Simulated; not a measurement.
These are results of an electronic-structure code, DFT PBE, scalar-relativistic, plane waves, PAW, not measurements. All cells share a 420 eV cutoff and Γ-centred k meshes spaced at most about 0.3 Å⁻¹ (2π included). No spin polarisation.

All energies are static (0 K, no zero-point motion).

Two forms of SnO2 were relaxed alike.

A.

Space group P4_2/mnm (No. 136). a = 4.827 Å, b = 4.827 Å, c = 3.238 Å, α = 90.00°, β = 90.00°, γ = 90.00°
```
atom  site  symmetry       x       y       z
  Sn    2a      m.mm  0.0000  0.0000  0.0000
   O    4g      m.2m  0.8066  0.8066  0.5000
```

B.

Space group Pbcn (No. 60). a = 4.790 Å, b = 5.824 Å, c = 5.306 Å, α = 90.00°, β = 90.00°, γ = 90.00°
```json
{"atom": "Sn", "site": "4c", "symmetry": ".2.", "x": "0.5000", "y": "0.6652", "z": "0.7500"}
{"atom": "O", "site": "8d", "symmetry": "1", "x": "0.7302", "y": "0.6071", "z": "0.0782"}
```

Question: Which form is favoured at zero pressure, and by what margin per atom?

Answer: A is lower, by 18 meV/atom. A has the rutile type, space group P4_2/mnm (No. 136), 12.6 Å³/atom and a gap of 0.68 eV on its mesh; B has space group Pbcn (No. 60), 12.3 Å³/atom and a gap of 1.00 eV. In A, Sn is surrounded by 6 O at 2.09 Å; O is surrounded by 3 Sn at 2.09 Å. In B, around Sn lie 6 O at 2.06–2.14 Å; O has 3 Sn at 2.06–2.14 Å. Origin: A, reached from a cell as deposited in COD, among other starts; B, reached from a Materials Project cell. Shaken at random and relaxed again, A came back.

Kohn–Sham gaps at this level usually fall short of measured ones.
